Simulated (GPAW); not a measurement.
The system is CdSe (Cadmoselite).

```
Cd Se
1.0
     4.30000    0.00000    0.00000
    -2.15000    3.72391    0.00000
     0.00000    0.00000    7.02000
Cd Se
2 2
Cartesian
  2.1500 1.2413 3.5100
  0.0000 2.4826 0.0000
  2.1500 1.2413 6.2127
  0.0000 2.4826 2.7027
```

- Program: GPAW 26.7.0
- Task: relaxation of cell and atoms
- Functional: BP86
- Dispersion: D3
- Potentials or basis: PAW data sets generated in the run's folder for this functional
- Cutoff: 600 eV
- Basis: pw
- k mesh: 5 × 5 × 3
- Occupations: fermi-dirac, width 0.05 eV
- Spin: no spin polarisation

At the start: pressure -1.4 GPa; volume 28.10 Å³/atom.

**Question.** How do energy, volume and symmetry change on relaxing?

**Answer.** Over 6 steps the energy falls by 8.6 meV/atom and the volume is 27.30 Å³/atom (-2.9 %); space group P6_3mc (No. 186, to 0.05 Å).

The path:
| step | energy change (eV) | largest force (eV/Å) | pressure (GPa) | volume (Å³) |
| --- | --- | --- | --- | --- |
| 1 | 0.0000 | 0.2675 | -1.45 | 112.41 |
| 2 | -0.0077 | 0.2352 | -1.34 | 112.10 |
| 3 | -0.0312 | 0.1112 | -0.18 | 109.60 |
| 4 | -0.0330 | 0.0151 | -0.42 | 110.04 |
| 5 | -0.0333 | 0.0175 | -0.35 | 109.90 |
| 6 | -0.0343 | 0.0016 | 0.02 | 109.18 |

Final structure:
```cif
data_structure
_symmetry_space_group_name_H-M 'P 1'
_symmetry_Int_Tables_number 1
_cell_length_a 4.2689
_cell_length_b 4.2689
_cell_length_c 6.9182
_cell_angle_alpha 90.000
_cell_angle_beta 90.000
_cell_angle_gamma 120.000
_cell_volume 109.18
loop_
_atom_site_label
_atom_site_type_symbol
_atom_site_fract_x
_atom_site_fract_y
_atom_site_fract_z
_atom_site_occupancy
Cd1 Cd 0.66667 0.33333 0.50385 1
Cd2 Cd 0.33333 0.66667 0.00386 1
Se1 Se 0.66667 0.33333 0.88114 1
Se2 Se 0.33333 0.66667 0.38114 1
```

Caveat: the real-space grid changes only in steps as the cell moves.

The BP86+D3 cell relaxation behind this (4 atoms in its input) took 1.8 min of wall time on one thread of Arm Neoverse V2. The host was shared, so the time is rough.
